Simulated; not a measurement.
Here is a calculation.

Contents of input.yaml:

```yaml
crystal:
  lattice:
    - [3.7500238339, 0.0, 0.0]
    - [-1.8750119169, 3.2476159049, 0.0]
    - [0.0, 0.0, 6.2348208942]
  atoms:
    - { symbol: Zr, position: [0.0, 0.0, 0.01250955] }
    - { symbol: Se, position: [0.6666666667, 0.3333333333, 0.75337843] }
    - { symbol: S, position: [0.3333333333, 0.6666666667, 0.23411203] }
hamiltonian:
  xc: lda
  pseudopotentials: { kind: paw }
kpoints:
  mp_grid: { grid: [8, 8, 5] }
  band_path:
    path:
      - [[0.0, 0.0, 0.0], [0.5, 0.0, 0.0], [0.3333333333, 0.3333333333, 0.0], [0.0, 0.0, 0.0], [0.0, 0.0, 0.5], [0.5, 0.0, 0.5], [0.3333333333, 0.3333333333, 0.5], [0.0, 0.0, 0.5]]
      - [[0.5, 0.0, 0.5], [0.5, 0.0, 0.0]]
      - [[0.3333333333, 0.3333333333, 0.0], [0.3333333333, 0.3333333333, 0.5]]
    npoints: 14
scf:
  occupations: { method: fermi_dirac, width: 0.05 }
  n_extra_bands: 7
output:
  forces: true
  stress: true
  eigenvalues: true
  fatbands: true
```

Potentials or basis: built-in PAW.

Command:

```bash
$ dft run input.yaml --threads 2 --pin off --max-ram 5632MiB --backend cpu --events-out ev --progress --plain --runs-dir out
```

Predict the pressure.

-4.4 GPa.

Estimate the band gap along the path.

0.58 eV, indirect (least direct gap 1.17 eV).

Predict the largest force.

0.332 eV/Å.

Levels at the corners of the path, in eV from the valence-band top:
| point | band 13 | band 14 | band 15 | band 16 | band 17 | band 18 | band 19 | band 20 | band 21 | band 22 |
| --- | --- | --- | --- | --- | --- | --- | --- | --- | --- | --- |
| Γ | -2.89 | -2.89 | -0.22 | 0.00 | 0.00 | 1.17 | 1.17 | 1.86 | 4.59 | 4.59 |
| M | -2.85 | -2.64 | -2.62 | -1.87 | -1.16 | 0.75 | 2.72 | 2.99 | 5.14 | 5.20 |
| K | -3.60 | -3.28 | -2.34 | -2.04 | -1.70 | 1.81 | 2.51 | 2.89 | 4.31 | 4.49 |
| Γ | -2.89 | -2.89 | -0.22 | 0.00 | 0.00 | 1.17 | 1.17 | 1.86 | 4.59 | 4.59 |
| A | -2.87 | -2.87 | -1.86 | -0.10 | -0.10 | 1.15 | 1.15 | 2.19 | 4.88 | 4.88 |
| L | -3.36 | -2.74 | -2.44 | -1.02 | -0.98 | 0.58 | 2.71 | 2.97 | 4.80 | 5.12 |
| H | -3.51 | -3.33 | -2.14 | -1.95 | -1.91 | 1.86 | 2.31 | 2.49 | 4.81 | 5.26 |
| A | -2.87 | -2.87 | -1.86 | -0.10 | -0.10 | 1.15 | 1.15 | 2.19 | 4.88 | 4.88 |
| L | -3.36 | -2.74 | -2.44 | -1.02 | -0.98 | 0.58 | 2.71 | 2.97 | 4.80 | 5.12 |
| M | -2.85 | -2.64 | -2.62 | -1.87 | -1.16 | 0.75 | 2.72 | 2.99 | 5.14 | 5.20 |
| K | -3.60 | -3.28 | -2.34 | -2.04 | -1.70 | 1.81 | 2.51 | 2.89 | 4.31 | 4.49 |
| H | -3.51 | -3.33 | -2.14 | -1.95 | -1.91 | 1.86 | 2.31 | 2.49 | 4.81 | 5.26 |

Caveat: the PAW data sets come from PBE, with cores solved anew for the run's functional, which leaves a small shift of forces and pressure. As with any semilocal functional, this LDA gap is likely too small.
